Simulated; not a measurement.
## InAs (F-43m), symmetry broken, then relaxed

Computed with DFT PBE, scalar-relativistic, plane waves, PAW. Cutoff 420 eV, Γ-centred 8×8×6 k-points, Gaussian smearing of 0.15 eV. No spin polarisation. Energies are free energies at this smearing, counted from the undisturbed cell; pressure is positive in compression.

Zero of the scan (relaxed at this level):

```yaml
crystal:
  lattice:
    - [0.00000, -3.09338, -3.09338]
    - [0.00000, 3.09338, -3.09338]
    - [6.18676, 0.00000, 0.00000]
  atoms:
    - { symbol: In, position: [0.50000, 0.50000, 0.50000] }
    - { symbol: In, position: [0.00000, 0.00000, 0.00000] }
    - { symbol: As, position: [0.00000, 0.50000, 0.25000] }
    - { symbol: As, position: [0.50000, 0.00000, 0.75000] }
```

The atoms are displaced (Å, in the unstrained cell):

| atom | ux | uy | uz |
| --- | --- | --- | --- |
| In1 | -0.008 | -0.146 | 0.114 |
| In2 | 0.008 | 0.146 | -0.114 |
| As3 | 0.176 | 0.013 | -0.061 |
| As4 | -0.176 | -0.013 | 0.061 |

Cell and atoms are then relaxed.

Question: Does the relaxation return to the undisturbed structure?

Answer: Yes (up to a choice of domain or origin): same space group and volume, and an energy 0.0 meV/atom from it. The disturbance itself cost 98.1 meV/atom. The final space group reads F-43m (tolerance 0.05 Å) and the volume changes by 0.04 %.

Final structure:

```
In As
1.0
     0.00000   -3.09411   -3.09461
    -0.00003    3.09410   -3.09459
     6.18520   -0.00002    0.00003
In As
2 2
Cartesian
  3.0926 -0.0011 -3.0939
  0.0000 -3.0931 -3.0953
  1.5463 1.5476 -1.5481
  4.6389 1.5465 -4.6410
```

The relaxation, step by step (energy from the first step; small jumps at an unchanged geometry come where the plane waves are selected anew for the new cell):

| step | ΔE (meV/atom) | largest force component (eV/Å) | pressure (GPa) |
| --- | --- | --- | --- |
| 1 | 0.0 | 1.826 | 1.04 |
| 2 | -91.0 | 0.208 | 0.08 |
| 3 | -98.0 | 0.009 | -0.05 |
| 4 | -98.1 | 0.001 | -0.02 |
| 5 | -98.1 | 0.001 | -0.02 |

Cost: 3 runs of about 9.6 core-minutes in all, on AMD EPYC 7R43 (Zen 3) (shared hosts).